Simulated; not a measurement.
Crystal: MnPd.

```
Pd Mn
1.0
     3.11013    0.00000    0.00000
     0.00000    3.11013    0.00000
     0.00000    0.00000    3.11013
Pd Mn
1 1
Direct
  0.50000 0.50000 0.50000
  0.00000 0.00000 0.00000
```

The cell comes from a database or a generator and needn't be the stable form of this composition.

Base run:

```yaml
Program: an electronic-structure code
Functional: PBE
Potentials_or_basis: built-in PAW
Cutoff: "420 eV (not typed: the program's choice for these potentials)"
k_mesh: 9 × 9 × 9
Occupations: gaussian, width 0.011 eV
Spin: collinear spin, ferromagnetic start
Starting_moments: "[0.0, 4.0] μB"
```

Its results: band gap on the k mesh none (metal or under the smearing width); pressure 0.7 GPa; net moment 4.30 μB per cell; site moments Pd +0.31; Mn +3.87 μB.

Question: The run is repeated on the same cell with these changes: occupations from gaussian, width 0.011 eV to fermi-dirac, width 0.05 eV. What comes out?

Answer: Band gap on the k mesh none (metal or under the smearing width); pressure 1.2 GPa; net moment 4.36 μB per cell; site moments Pd +0.34; Mn +3.90 μB.

Wall-clock times with 2 atoms in the input: PBE single point, 2.7 s; PBE band structure, 3.6 s. They ran on 2 threads of AMD EPYC 7R13 (Zen 3). Each time covers all that its run computed. The hosts were shared, so the times are rough. The program was a development build.
